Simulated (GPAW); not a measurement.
**MnAu in GPAW: the effect of starting spin order**

Crystal: MnAu.

```xyz
4
Lattice="6.3774 0.0000 0.0000 0.0000 3.1887 0.0000 0.0000 0.0000 3.3099" Properties=species:S:1:pos:R:3 pbc="T T T"
Au    0.0000    0.0000    0.0000
Au    3.1887    0.0000    0.0000
Mn    1.5944    1.5944    1.6549
Mn    4.7831    1.5944    1.6549
```

The cell comes from a database or a generator and needn't be the stable form of this composition.

Alike in all runs:

| Property | Result |
| --- | --- |
| Program | GPAW 26.7.0 |
| Task | single point |
| Functional | PBEsol |
| Potentials or basis | PAW data sets generated in the run's folder for this functional |
| Cutoff | 600 eV |
| Basis | pw |
| k mesh | 3 × 6 × 6 |
| Occupations | fermi-dirac, width 0.05 eV |

**Question.** One run gave: energy over the lowest run 839.8 meV/atom; pressure -24.9 GPa; final net moment 0.00 μB; final largest site moment 0.00 μB. Which starting spin order did it use?
A. afm
B. fm
C. fm  larger moments
D. nm
E. afm larger moments

**Answer.** D.

```csv
starting spin order,spin,starting moments,energy over the lowest run (meV/atom),pressure (GPa),final net moment (μB),final largest site moment (μB)
nm,no spin polarisation,-,839.8,-24.9,0.00,0.00
fm,"collinear spin, ferromagnetic start","[0.0, 0.0, 4.0, 4.0] μB",60.1,-6.8,8.23,3.80
afm,"collinear spin, antiferromagnetic start","[0.0, 0.0, 4.0, -4.0] μB",0.0,-8.1,0.00,3.82
fm  larger moments,"collinear spin, ferromagnetic start","[0.0, 0.0, 5.5, 5.5] μB",60.1,-6.8,8.23,3.80
afm larger moments,"collinear spin, antiferromagnetic start","[0.0, 0.0, 5.5, -5.5] μB",0.0,-8.1,0.00,3.82
```

Caveats: with these Cu and Au data sets, volumes or pressures lay over 1.5 % or 2 GPa off other programs in two to four cells of ten.

Cost: 5 timed runs behind this (PBEsol single point; inputs of 4 atoms) took 44 to 85 s of wall time each (median 77 s), on one thread of Intel Xeon 6975P-C (Granite Rapids). The hosts were shared with other jobs, which can slow a run.
